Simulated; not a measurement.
Crystal: SbPd.

```
CELL_PARAMETERS angstrom
4.07530 0.00000 0.00000
-2.03765 3.52931 0.00000
0.00000 0.00000 5.59100
ATOMIC_POSITIONS crystal
Sb 0.66667 0.33333 0.75000
Sb 0.33333 0.66667 0.25000
Pd 0.00000 0.00000 0.50000
Pd 0.00000 0.00000 0.00000
```

Base run:

```yaml
Program: an electronic-structure code
Functional: PBEsol
Potentials_or_basis: built-in PAW
Cutoff: "420 eV (not typed: the program's choice for these potentials)"
k_mesh: 8 × 8 × 5
Occupations: fermi-dirac, width 0.05 eV
Spin: no spin polarisation
Hubbard_terms: Pd d U = 8 eV
```

Its results: band gap on the k mesh none (metal or under the smearing width); pressure 1.9 GPa.

Q: The run is repeated on the same cell with these changes: hubbard terms from Pd d U = 8 eV to Pd d U = 5 eV. What comes out?

A: Band gap on the k mesh none (metal or under the smearing width); pressure 1.1 GPa.

Caveats: spin-orbit coupling is left out, which moves the levels of the heavy elements; U without spin polarisation on a metal has little footing; the PAW data sets come from PBE, with cores solved anew for the run's functional, which leaves a small shift of forces and pressure; the U is typed as a test and isn't derived for this compound.

Run times: of two timed runs behind this (PBEsol+U band structure; inputs of 4 atoms), the shorter took 37 s of wall time and the longer 54 s, on one thread of Intel Xeon at 2.3 GHz. Launch command: `dft run input.yaml --threads 1 --pin off --max-ram 3584MiB --backend cpu --events-out ev --progress --plain --runs-dir out`. The hosts were shared, and the program was a development build.
